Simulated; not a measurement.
## MgTe: the effect of functional

Crystal: MgTe.

```
Te Mg
1.0
     0.00000    3.21031    3.21031
     3.21031    0.00000    3.21031
     3.21031    3.21031    0.00000
Te Mg
1 1
Direct
  0.25000 0.25000 0.25000
  0.00000 0.00000 0.00000
```

The cell comes from a database or a generator and needn't be the stable form of this composition.

The cell isn't the ideal one: volume scaled by 0.98.

Alike in all runs:

| Property | Result |
| --- | --- |
| Program | unnamed code |
| Task | single point |
| Potentials or basis | all-electron LAPW, scalar-relativistic |
| Cutoff | 203 eV (chosen from the basis error) |
| Basis error allowed | 0.001 eV/atom |
| k mesh | 7 × 7 × 7 |
| Occupations | fermi-dirac, width 0.05 eV |
| Spin | no spin polarisation |

```csv
functional,gap on the mesh (eV),pressure (GPa)
LDA,2.27,-0.9
PBEsol,2.39,0.3
r2SCAN,?,?
```

Q: What does the run with functional r2SCAN give?

A: gap on the mesh 3.21 eV; pressure 0.8 GPa.

Caveats: spin-orbit coupling is left out, which moves the levels of the heavy elements; an odd mesh through Γ misses points on the zone boundary, where band edges often lie (some runs).

Runs at the PBE level aren't shown here.

Wall time of the runs with 2 atoms in the input: LDA single point, 15 s; PBEsol single point, 15 s; r2SCAN single point, 21 s. They ran on one thread of Intel Xeon at 2.5 GHz (Skylake/Cascade Lake). Each time covers all that its run computed. The hosts were shared, so the times are rough. The program was a development build.
